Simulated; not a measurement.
K2PtCl4: levels and charges under dearer methods

A database entry relaxed whole under r2SCAN at zero pressure (P4/mmm, No. 123):

```xyz
7
Lattice="7.0302 0.0000 0.0000 0.0000 7.0302 0.0000 0.0000 0.0000 4.1274" Properties=species:S:1:pos:R:3 pbc="T T T"
K     0.0000    3.5151    2.0637
K     3.5151    0.0000    2.0637
Pt    0.0000    0.0000    0.0000
Cl    1.6371    1.6371    0.0000
Cl    5.3932    1.6371    0.0000
Cl    5.3932    5.3932    0.0000
Cl    1.6371    5.3932    0.0000
```

Its volume is 29.14 Å³ an atom, +1.1 % against the entry's 28.83, which is old or was flagged in a check.

Single points on this cell with plane-wave PAW DFT (r2SCAN 500 eV, hybrids 420 eV; fermi-dirac occupations of width 0.020 eV; no moments): r2SCAN on a 4×4×8 Γ-centred mesh; r2SCAN with spin-orbit coupling on a 4×4×8 Γ-centred mesh; HSE06 on a 4×4×6 Γ-centred mesh; PBE0 on a 4×4×6 Γ-centred mesh.

Q: How do gap, pressure and charges move from level to level?

A: The runs give:

| level | gap (eV), or kind | pressure (GPa) | Bader charge of K (e) | Bader charge of Pt (e) | Bader charge of Cl (e) |
| --- | --- | --- | --- | --- | --- |
| r2SCAN | 2.16 | 0.0 | +0.87 | +0.56 | -0.58 |
| r2SCAN with spin-orbit coupling | 1.92 | 0.1 | +0.87 | +0.57 | -0.58 |
| HSE06 | 3.36 | 0.3 | +0.87 | +0.57 | -0.58 |
| PBE0 | 4.12 | 0.3 | +0.87 | +0.58 | -0.58 |

Under r2SCAN the gap is 2.16 eV, over mesh and band path. HSE06 moves it by +1.20 eV and PBE0 by +1.96 eV; PBE0 keeps its exact exchange at long range, which widens the gap over HSE06's by 0.76 eV on their common mesh. Spin-orbit coupling moves the r2SCAN gap by -0.24 eV, which the hybrid values lack.

Caveats: the relaxation kept the start's symmetry; HSE06 is read on its mesh and at the zone's corners, PBE0 on its mesh alone; hybrid pressures are good to a few tenths of a GPa; pressure is positive in compression.

Time and hardware: 5 timed runs behind this (inputs of 7 atoms) took 70 s to 14 min of wall time each (median 4.6 min), on 2 threads of Intel Xeon Platinum 8259CL (Skylake/Cascade Lake). Launch command: `dft run input.yaml --threads 2 --pin off --max-ram 5632MiB --backend cpu --events-out ev --progress --plain --runs-dir out`. The hosts were shared with other jobs. The program was a development build.
